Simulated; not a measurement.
## Relaxing WI2

Computed with DFT PBE, scalar-relativistic, plane waves, PAW. Cutoff 420 eV, Γ-centred k mesh, Gaussian smearing, no spin polarisation in the final step.

This is the end of a relaxation of cell and atoms.

```yaml
crystal:
  lattice:
    - [8.79607, -6.44175, 0.00000]
    - [8.79607, 6.44175, 0.00000]
    - [0.00000, 0.00000, 12.88012]
  atoms:
    - { symbol: W, position: [0.10772, 0.10772, 0.00000] }
    - { symbol: W, position: [0.89228, 0.89228, 0.00000] }
    - { symbol: W, position: [0.39228, 0.39228, 0.50000] }
    - { symbol: W, position: [0.60772, 0.60772, 0.50000] }
    - { symbol: W, position: [0.56986, 0.43014, 0.37067] }
    - { symbol: W, position: [0.43014, 0.56986, 0.62933] }
    - { symbol: W, position: [0.93014, 0.06986, 0.87067] }
    - { symbol: W, position: [0.06986, 0.93014, 0.12933] }
    - { symbol: W, position: [0.87063, 0.12937, 0.06983] }
    - { symbol: W, position: [0.12937, 0.87063, 0.93017] }
    - { symbol: W, position: [0.62937, 0.37063, 0.56983] }
    - { symbol: W, position: [0.37063, 0.62937, 0.43017] }
    - { symbol: I, position: [0.26920, 0.26920, 0.00000] }
    - { symbol: I, position: [0.73080, 0.73080, 0.00000] }
    - { symbol: I, position: [0.23080, 0.23080, 0.50000] }
    - { symbol: I, position: [0.76920, 0.76920, 0.50000] }
    - { symbol: I, position: [0.04970, 0.17610, 0.21021] }
    - { symbol: I, position: [0.95030, 0.82390, 0.78979] }
    - { symbol: I, position: [0.45030, 0.32390, 0.71021] }
    - { symbol: I, position: [0.32390, 0.45030, 0.28979] }
    - { symbol: I, position: [0.54970, 0.67610, 0.28979] }
    - { symbol: I, position: [0.67610, 0.54970, 0.71021] }
    - { symbol: I, position: [0.17610, 0.04970, 0.78979] }
    - { symbol: I, position: [0.82390, 0.95030, 0.21021] }
    - { symbol: I, position: [0.66143, 0.33857, 0.16143] }
    - { symbol: I, position: [0.33857, 0.66143, 0.83857] }
    - { symbol: I, position: [0.83857, 0.16143, 0.66143] }
    - { symbol: I, position: [0.16143, 0.83857, 0.33857] }
    - { symbol: I, position: [0.09715, 0.67691, 0.06317] }
    - { symbol: I, position: [0.90285, 0.32309, 0.93683] }
    - { symbol: I, position: [0.40285, 0.82309, 0.56317] }
    - { symbol: I, position: [0.82309, 0.40285, 0.43683] }
    - { symbol: I, position: [0.59715, 0.17691, 0.43683] }
    - { symbol: I, position: [0.17691, 0.59715, 0.56317] }
    - { symbol: I, position: [0.67691, 0.09715, 0.93683] }
    - { symbol: I, position: [0.32309, 0.90285, 0.06317] }
```

Formation energies are uncorrected and refer to the elements' standard structures at the same level.

Task: What space group does it have?

Result: Cmce (No. 64). Conventional cell: a = 17.592 Å, b = 12.883 Å, c = 12.880 Å. W on Wyckoff site d (4 atoms of the primitive cell) is coordinated by 4 W at 2.68 Å and 5 I at 2.83–2.84 Å; W on Wyckoff site f (4 atoms of the primitive cell) has 4 W at 2.68 Å and 5 I at 2.82–2.94 Å; W on Wyckoff site f (4 atoms of the primitive cell) is coordinated by 4 W at 2.68 Å and 5 I at 2.82–2.94 Å; around I on Wyckoff site d (4 atoms of the primitive cell) lie 1 W at 2.84 Å.

Task: What is its formation energy per atom?

Result: -0.204 eV/atom.

Task: Is it a metal?

Result: No, the gap on the 4×4×2 mesh is 1.99 eV.

The final run used a 4×4×2 mesh on its 36-atom cell and 0.02 eV smearing. Weakly bound directions are ill-defined at this level, which has no dispersion term. Spin–orbit coupling is left out.

Cost: 3 runs of about 97 core-minutes in all, on Intel Xeon Platinum 8488C (Sapphire Rapids) (shared hosts).